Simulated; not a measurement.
Runs of the program on TaRu. Symmetry: P4/mmm, No. 123, tetragonal system. Conventional cell: a = 3.053 Å, b = 3.053 Å, c = 3.389 Å, α = 90.00°, β = 90.00°, γ = 90.00°. Ta (site symmetry 4/mmm) has 8 Ru at 2.74 Å and 4 Ta at 3.05 Å as nearest neighbours. Ru (site symmetry 4/mmm) is surrounded by 8 Ta at 2.74 Å and 4 Ru at 3.05 Å.

| task | level | cell | cutoff (eV) | gap on the mesh (eV) | pressure (GPa) |
| --- | --- | --- | --- | --- | --- |
| relaxation of cell and atoms | HF | relaxed | 420 | none | 0.0 |
| single point | r2SCAN0 | as given | 500 | none | -4.8 |
| single point | r2SCAN50 | as given | 500 | none | -8.3 |
| single point | r2SCANh | as given | 500 | none | -2.5 |
| single point | HF | as given | 420 | none | (a) |

Alike in all rows: potentials or basis built-in PAW; no spin polarisation; k mesh 5 × 5 × 4; smearing fermi-dirac 0.05 eV; the mesh is coarse, so values aren't converged.

Task: Estimate the missing entries.

Result: (a) 9.5.

Caveats: all runs use coarse meshes; the PAW data sets come from PBE, with cores solved anew for the run's functional, which leaves a small shift of forces and pressure; the thresholds are loose for stress (some runs); the plane-wave basis is chosen anew once the cell has moved, so the energies of steps on either side of that aren't comparable (some runs).

A k mesh can miss the band edges, and the runs leave out spin-orbit coupling on Ru, Ta.

A gap of «none» marks a metal or a gap under the smearing width.

Wall times with 2 atoms in the input: r2SCANh single point, 10 s; r2SCAN0 single point, 14 s; r2SCAN50 single point, 23 s; HF single point, 32 s; HF cell relaxation, 96 s. They ran on one NVIDIA H100 GPU, with 2 threads of AMD EPYC 7R13 (Zen 3). The times give a sense of scale, and aren't a controlled comparison. The hosts were shared with other jobs. The program was a development build.
